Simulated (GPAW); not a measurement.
A run of GPAW 26.7.0 is set up as follows.

run.py

```python
from ase.calculators.mixing import SumCalculator
from ase.eos import EquationOfState
from ase.io import Trajectory, read
from ase.units import GPa
from dftd4.ase import DFTD4
from gpaw import GPAW, PW

atoms = read('MgO.cif')

traj = Trajectory('eos.traj', 'w')
volumes, energies = [], []
for x in [0.94, 0.96, 0.98, 1.0, 1.02, 1.04, 1.06]:
    a = atoms.copy()
    a.set_cell(atoms.cell * x**(1 / 3), scale_atoms=True)
    calc = GPAW(mode=PW(800),
                xc='MGGA_X_REVTPSS+MGGA_C_REVTPSS',
                kpts={'size': (9, 9, 9), 'gamma': True},
                occupations={'name': 'fermi-dirac', 'width': 0.05},
                nbands=16,
                convergence={'density': 1e-05, 'energy': 1e-05},
                eigensolver='davidson',
                maxiter=150,
                txt=f'eos-{x:.2f}.txt')
    a.calc = SumCalculator([calc, DFTD4(method='revtpss')])
    energies.append(a.get_potential_energy())
    volumes.append(a.get_volume())
    p = -a.get_stress()[:3].mean() / GPa
    calc.write(f'eos-{x:.2f}.gpw')
    traj.write(a)
    print(f'{x:.2f} {volumes[-1]:10.4f} A^3 {energies[-1]:14.6f} eV {p:9.3f} GPa', flush=True)

v0, e0, B = EquationOfState(volumes, energies, eos='birchmurnaghan').fit()
print(f'V0 = {v0:.4f} A^3, E0 = {e0:.6f} eV, B0 = {B / GPa:.2f} GPa')
```

The input MgO.cif:

```cif
data_MgO
_cell_length_a 2.96560781
_cell_length_b 2.96560781
_cell_length_c 2.96560781
_cell_angle_alpha 60.00000000
_cell_angle_beta 60.00000000
_cell_angle_gamma 60.00000000
_space_group_name_H-M_alt 'P1'
_space_group_name_Hall 'P 1'
_space_group_IT_number 1
loop_
_space_group_symop_operation_xyz
'x,y,z'
loop_
_atom_site_label
_atom_site_type_symbol
_atom_site_symmetry_multiplicity
_atom_site_Wyckoff_symbol
_atom_site_fract_x
_atom_site_fract_y
_atom_site_fract_z
_atom_site_occupancy
Mg1 Mg 1 a 0.0000000000 0.0000000000 0.0000000000 1
O1 O 1 a 0.5000000000 0.5000000000 0.5000000000 1
```

Potentials or basis: GPAW PAW data sets (gpaw-data 1.2.1), pw.

The run is started by

```sh
$ OMP_NUM_THREADS=1 python run.py
```

Estimate the equilibrium volume.

9.33 Å³/atom (rough: see the caveat).

Estimate the bulk modulus.

164 GPa (rough).

Energy against volume, from the lowest point:
| volume (Å³/atom) | energy (meV/atom) |
| --- | --- |
| 8.668 | 27.22 |
| 8.853 | 13.40 |
| 9.037 | 4.67 |
| 9.221 | 0.36 |
| 9.406 | 0.00 |
| 9.590 | 3.23 |
| 9.775 | 9.69 |

Caveat: the PAW data sets were made with another functional, which shifts forces and pressure a little.

Time and hardware: the revTPSS+D4 equation of state behind this (2 atoms in its input) took 2.8 min on one thread of Intel Xeon Platinum 8488C (Sapphire Rapids). The host was shared with other jobs, which can slow a run.
